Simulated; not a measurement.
## YC2: projected density of states with PBEsol+U

YC2:

```
Y C
1.0
    -1.83855    1.83855    3.09410
     1.83855   -1.83855    3.09410
     1.83855    1.83855   -3.09410
Y C
1 2
Direct
  0.00000 0.00000 0.00000
  0.60490 0.60490 0.00000
  0.39510 0.39510 0.00000
```

| Property | Result |
| --- | --- |
| Program | unnamed code |
| Task | projected density of states |
| Functional | PBEsol |
| Potentials or basis | built-in PAW |
| Cutoff | 420 eV (not typed: the program's choice for these potentials) |
| k mesh | 10 × 10 × 10 |
| Occupations | fermi-dirac, width 0.05 eV |
| Spin | no spin polarisation |
| Hubbard terms | Y d U = 3 eV |
| Hubbard projectors | ortho-atomic (the default) |
| Double counting | fll (the default) |

- Pressure: -0.2 GPa
- Largest force: 0.360 eV/Å
- Band gap on the k mesh: none (metal or under the smearing width)
- Density of states at the Fermi level: 0.73 states/eV per cell

Forces in eV/Å, atoms in the order of the input:
```
Y    0.000  0.000  0.000
C    0.000  0.000  0.360
C    0.000  0.000 -0.360
```

Stress tensor (GPa, compression positive):
```
-0.43  0.00  0.00
 0.00 -0.43  0.00
 0.00  0.00  0.30
```

Levels at points of the mesh, in eV from the Fermi level:
| k point | band 6 | band 7 | band 8 | band 9 | band 10 | band 11 | band 12 | band 13 |
| --- | --- | --- | --- | --- | --- | --- | --- | --- |
| (0.00, 0.00, 0.00) | -6.06 | -5.04 | -3.59 | -3.59 | -0.51 | -0.51 | 0.98 | 2.27 |
| (0.00, 0.00, -0.50) | -5.89 | -5.52 | -4.17 | -4.13 | -2.78 | 2.58 | 4.25 | 5.56 |
| (0.00, -0.50, 0.00) | -7.71 | -5.60 | -5.03 | -3.50 | 1.62 | 2.62 | 3.39 | 3.82 |
| (-0.50, -0.50, -0.50) | -7.51 | -4.31 | -4.31 | -2.87 | -0.28 | 3.55 | 3.78 | 3.89 |

States per cell in windows of 1 eV (zero at the Fermi level; states under -8 eV left out):
```tsv
from (eV)	total	C 2p	Y 4d	C 2s	Y 5s	Y 4p
-8.0	1.28	0.53	0.19	0.42	0.10	0.02
-7.0	0.85	0.44	0.09	0.23	0.07	0.01
-6.0	2.28	1.67	0.30	0.21	0.04	0.04
-5.0	1.97	1.57	0.27	0.07	0.02	0.03
-4.0	1.53	1.03	0.22	0.20	0.04	0.02
-3.0	0.20	0.11	0.07	0.01	0.00	0.00
-2.0	0.32	0.15	0.16	0.01	0.00	0.00
-1.0	0.60	0.29	0.28	0.02	0.00	0.00
0.0	0.93	0.42	0.46	0.03	0.00	0.00
1.0	1.24	0.61	0.55	0.03	0.01	0.00
2.0	1.44	0.73	0.60	0.02	0.02	0.00
3.0	1.76	0.31	1.26	0.06	0.08	0.00
4.0	2.84	0.40	2.08	0.11	0.14	0.00
5.0	2.38	0.56	1.39	0.09	0.13	0.00
6.0	2.20	0.52	1.09	0.20	0.17	0.00
7.0	1.65	0.37	0.43	0.12	0.28	0.00
```

Eigenvalues of the final occupation matrices:
```csv
site,spin,trace,eigenvalues
site 1,1,0.87,0.07 0.18 0.19 0.19 0.25
```

Wall time 6.8 s on 2 threads of Arm Neoverse V2, on a shared host, peak memory 0.43 GiB.

Caveat: U without spin polarisation on a metal has little footing; the PAW data sets come from PBE, with cores solved anew for the run's functional, which leaves a small shift of forces and pressure; the U is typed as a test and isn't derived for this compound.
